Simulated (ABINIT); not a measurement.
## InP: band structure with r2SCAN

The system is InP.

```
In P
1.0
     4.16811    0.00000    0.00000
    -2.08406    3.60969    0.00000
     0.00000    0.00000    6.83999
In P
2 2
Direct
  0.33333 0.66667 0.00020
  0.66667 0.33333 0.50020
  0.33333 0.66667 0.37480
  0.66667 0.33333 0.87480
```

Measurements of this composition are mostly on another form, of space group No. 216.

```
Program             : ABINIT 10.8.3 (patched build)
Task                : band structure
Functional          : r2SCAN
Potentials or basis : JTH PAW PBE v2.0
Cutoff              : 707 eV
k mesh              : 7 × 7 × 4
Occupations         : fermi-dirac, width 0.05 eV
Spin                : no spin polarisation
Fine-grid cutoff    : 1306.15 eV
```

| Property | Result |
| --- | --- |
| Pressure | -0.2 GPa |
| Band gap on the k mesh | 1.08 eV, direct |
| Band gap along the path | 1.08 eV, direct |
| Valence electrons inside the program's atomic spheres | In 11.19; P 1.56 |

Forces in eV/Å, atoms in the order of the input:
```
In   0.000  0.000  0.003
In   0.000  0.000  0.003
P    0.000  0.000 -0.003
P    0.000  0.000 -0.003
```

Levels at the corners of the path, in eV from the valence-band top:
```csv
point,band 15,band 16,band 17,band 18,band 19,band 20,band 21,band 22
Γ,-1.05,-0.11,0.00,0.00,1.08,1.54,4.29,4.29
M,-3.53,-2.38,-1.96,-1.02,2.12,2.87,3.94,5.12
K,-3.95,-2.58,-2.58,-2.35,2.84,4.63,4.63,6.66
Γ,-1.05,-0.11,0.00,0.00,1.08,1.54,4.29,4.29
A,-0.57,-0.57,-0.57,-0.57,2.13,2.13,4.90,4.90
L,-1.84,-1.84,-1.79,-1.79,2.05,2.05,3.63,3.63
H,-3.28,-3.28,-1.49,-1.49,2.87,2.87,4.96,4.96
A,-0.57,-0.57,-0.57,-0.57,2.13,2.13,4.90,4.90
```

It took 8.3 min on 1 thread of Intel(R) Xeon(R) 6975P-C (Granite Rapids), with other jobs on the host, peak memory 0.3 GiB.

Caveat: the PAW data sets were made with another functional, which shifts forces and pressure a little; spin-orbit coupling is left out, which moves the levels of the heavy elements. r2SCAN opens gaps a little over a GGA but as a rule still falls short of measured ones.
